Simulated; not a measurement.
# Deforming Na2S

```xyz
3
Lattice="0.0000 3.2630 3.2630 3.2630 0.0000 3.2630 3.2630 3.2630 0.0000" Properties=species:S:1:pos:R:3 pbc="T T T"
Na    1.6315    1.6315    1.6315
Na    4.8945    4.8945    4.8945
S     0.0000    0.0000    0.0000
```

Atom numbers follow the list: Na1, Na2, S3.

Conventional cell: a = 6.526 Å, b = 6.526 Å, c = 6.526 Å, α = 90.00°, β = 90.00°, γ = 90.00°. Around Na (atom 1) lie 4 S at 2.83 Å. S (atom 3) is surrounded by 8 Na at 2.83 Å.

The cell is COD entry 1011374, as deposited and not checked against the literature; nothing was relaxed.

These are results of DFT, PBE, all-electron LAPW, scalar-relativistic, not measurements.

Settings: a Γ-centred 8×8×8 k mesh, Fermi–Dirac smearing of 0.02 eV, basis error target 1 meV/atom, no spin polarisation.

The unchanged cell is at 0.58 GPa, so energy changes include a term −P ΔV where the volume moves.

Semilocal functionals give too small gaps.

x, y and z are the Cartesian axes of the cell as listed; fractional coordinates follow a strain, and an engineering shear is twice the off-diagonal strain component.

Task: With this change (x and y strained by -3 %, z held), what becomes of the energy and stress and gap?

Result: Energy change +15 meV/atom; stress change (xx, yy, zz, yz, xz, xy) 2.51, 2.51, 1.29, 0.00, 0.00, 0.00 GPa, compression positive; gap on the k mesh 2.51 → 2.70 eV.

Task: With this change (z strained by -2 % at fixed volume), what becomes of the energy and stress and gap?

Result: Energy change +2 meV/atom; stress change (xx, yy, zz, yz, xz, xy) -0.39, -0.39, 0.76, 0.00, 0.00, 0.00 GPa, compression positive; gap on the k mesh 2.51 → 2.47 eV.

With atom 1 (Na) moved by (0.0000, 0.0000, 0.0800) Å: energy change +2 meV/atom; stress change (xx, yy, zz, yz, xz, xy) 0.04, 0.04, 0.04, 0.00, 0.00, -0.27 GPa, compression positive; change of the force on Na1 (0.000, 0.000, -0.178) eV/Å; gap on the k mesh 2.51 → 2.48 eV.

Task: What force constant does this one finite step give for Na1 along its displacement (all its periodic images move with it)?

Result: k = −ΔF·u/|u|² = 2.23 eV/Å², so the force pulls the atom back.

Run times: 4 timed runs behind this (inputs of 3 atoms) needed 4.5 to 20 s of wall time each, on one thread of Intel Xeon at 2.7 GHz (where recorded). Launch command of the longest: `dft run input.yaml --threads 1 --pin off --max-ram 4096MiB --backend cpu --events-out ev --progress --plain --runs-dir out`. Some hosts were shared, so the times are rough. The program was a development build.
